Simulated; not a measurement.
TiZn3:

```
Zn Ti
1.0
     3.88083    0.00000    0.00000
     0.00000    3.88083    0.00000
     0.00000    0.00000    3.88083
Zn Ti
3 1
Direct
  0.50000 0.00000 0.50000
  0.50000 0.50000 0.00000
  0.00000 0.50000 0.50000
  0.00000 0.00000 0.00000
```

The cell comes from a database or a generator and needn't be the stable form of this composition.

* Program: an electronic-structure code
* Task: relaxation of cell and atoms
* Functional: BLYP
* Potentials or basis: built-in PAW
* Cutoff: 420 eV (not typed: the program's choice for these potentials)
* k mesh: 7 × 7 × 7
* Occupations: fermi-dirac, width 0.05 eV
* Spin: no spin polarisation

At the start: volume 14.61 Å³/atom.

Where does the relaxation end?

It ends after 7 steps and the volume is 15.91 Å³/atom (+8.9 %); space group Pm-3m (No. 221, to 0.05 Å).

The path:
```csv
step,energy change (eV),largest force (eV/Å),volume (Å³)
1,0.0000,0.0000,58.45
2,-0.1266,0.0000,63.25
3,-0.1270,0.0000,63.55
4,-0.1270,0.0000,63.60
5,-0.1300,0.0000,63.60
6,-0.1300,0.0000,63.64
7,-0.1300,0.0000,63.64
```

Final structure:
```
Zn Ti
1.0
     3.99257    0.00000    0.00000
     0.00000    3.99257    0.00000
     0.00000    0.00000    3.99257
Zn Ti
3 1
Cartesian
  1.9963 0.0000 1.9963
  1.9963 1.9963 0.0000
  0.0000 1.9963 1.9963
  0.0000 0.0000 0.0000
```

Caveat: the plane-wave basis is chosen anew once the cell has moved, so the energies of steps on either side of that aren't comparable; the PAW data sets come from PBE, with cores solved anew for the run's functional, which leaves a small shift of forces and pressure.

Time and hardware: the BLYP cell relaxation behind this (4 atoms in its input) needed 8.4 s of wall time on 2 threads of Arm Neoverse V2, with a peak memory of 0.37 GiB. The command was `dft run input.yaml --threads 2 --pin off --max-ram 5632MiB --backend cpu --events-out ev --progress --plain --runs-dir out`. The host was shared, and the program was a development build.
